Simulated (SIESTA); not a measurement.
**K2S under changes of volume**

One of the cells (33.959 Å³/atom); the others are scaled copies at fixed shape and fractional positions:

```
CELL_PARAMETERS angstrom
0.00000 3.70694 3.70694
3.70694 0.00000 3.70694
3.70694 3.70694 0.00000
ATOMIC_POSITIONS crystal
K 0.25000 0.25000 0.25000
K 0.75000 0.75000 0.75000
S 0.00000 0.00000 0.00000
```

The cell is a database's computed one.

```yaml
Program: SIESTA 5.4.2
Functional: LDA
Potentials_or_basis: PseudoDojo 0.4 standard (LDA files)
Basis: DZP (energy shift 0.003 Ry; two zetas on semicore shells; d shell added on K)
Grid_cutoff: 800 Ry
Energy_shift: 0.003 Ry
k_mesh: 6 × 6 × 6
Occupations: fermi-dirac, width 0.05 eV
Spin: no spin polarisation
```

```tsv
volume (Å³/atom)	energy over the lowest point (meV/atom)	pressure (GPa)	gap on the mesh (eV)
31.921	0.00	-0.6	2.32
32.601	3.53	-1.1	2.27
33.280	8.83	-1.4	2.22
33.959	15.66	-1.8	2.17
34.638	23.92	-2.1	2.12
35.317	?	?	?
35.997	44.07	-2.6	2.03
```

What does the run at 35.317 Å³/atom give?

Energy over the lowest point 33.43 meV/atom; pressure -2.4 GPa; gap on the mesh 2.07 eV.

Worked out: A Birch-Murnaghan fit of order 3 (a polynomial in V^(-2/3)) to the other rows has its minimum at 31.08 Å³/atom, just outside them, with B0 = V·E''(V) = 24 GPa and B' = 4.1. It gives 33.42 meV/atom at 35.317 Å³/atom, against the run's 33.43, and -dE/dV = -2.4 GPa, against -2.4. A straight line through the other rows of the gap, of slope -2.43 eV per unit of ln V, gives 2.08 eV, against the run's 2.07.

Energies are extrapolated to zero smearing.

Caveats: the basis of atomic orbitals isn't converged, which shifts pressures, moduli and gaps.

A mesh can miss the band edges.

Time and hardware: 7 timed runs behind this (LDA single point; inputs of 3 atoms) needed 39 to 49 s of wall time each (median 46 s), on one thread of Arm Neoverse V2. Launch command of the longest: `siesta < K2S.fdf > K2S.out 2>&1`. The hosts were shared, so the times are rough.
